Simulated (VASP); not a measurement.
Wanted: the native input for a VASP 6.6.1 run.

```yaml
Task: relaxation of cell and atoms
Functional: PBE
Potentials_or_basis: VASP PAW PBE potentials, release 64 (Zr_sv, S)
Cutoff: 900 eV
k_mesh: 9 × 9 × 9
Occupations: fermi-dirac, width 0.05 eV
Spin: no spin polarisation
Further_INCAR_settings: ALGO = Normal; EDIFF = 1e-06; IBRION = 2; EDIFFG = -0.005; NSW = 40; ISIF = 3
```

The structure of ZrS lies in POSCAR:

```
ZrS
1.0
    0.0000000000      2.6250000000      2.6250000000
    2.6250000000      0.0000000000      2.6250000000
    2.6250000000      2.6250000000      0.0000000000
Zr S
1 1
Direct
    0.0000000000      0.0000000000      0.0000000000
    0.5000000000      0.5000000000      0.5000000000
```

One way to write it, as run:

INCAR

```
PREC = Accurate ; ENCUT = 900
EDIFF = 1E-6 ; ISMEAR = -1
SIGMA = 0.05 ; LREAL = False
LASPH = True ; NELM = 60
ALGO = Normal ; ISIF = 3
LWAVE = False ; LCHARG = False
GGA = PE ; IBRION = 2
NSW = 40 ; EDIFFG = -0.005
```

KPOINTS

```
regular mesh
0
Gamma
  9 9 9
```

Potentials or basis: VASP PAW PBE potentials, release 64 (Zr_sv, S).

Launch:

```bash
$ cat potpaw_PBE.64/Zr_sv/POTCAR potpaw_PBE.64/S/POTCAR > POTCAR
$ mpirun -np 1 vasp_std > vasp.out
```

It gave:

```
Relaxed volume                         : 17.87 Å³/atom
Relaxed cell                           : a = 3.697 Å, b = 3.697 Å, c = 3.697 Å, α = 60.00°, β = 60.00°, γ = 60.00°
Space group after relaxing (to 0.05 Å) : Fm-3m (No. 225)
Energy gained by relaxing              : 1.1 meV/atom
Ionic steps                            : 3
Pressure after relaxing                : 0.0 GPa
```

Wall time 80 s on 1 thread of Intel(R) Xeon(R) Platinum 8375C CPU @ 2.90GHz (Ice Lake), on a shared host, peak memory 0.23 GiB.
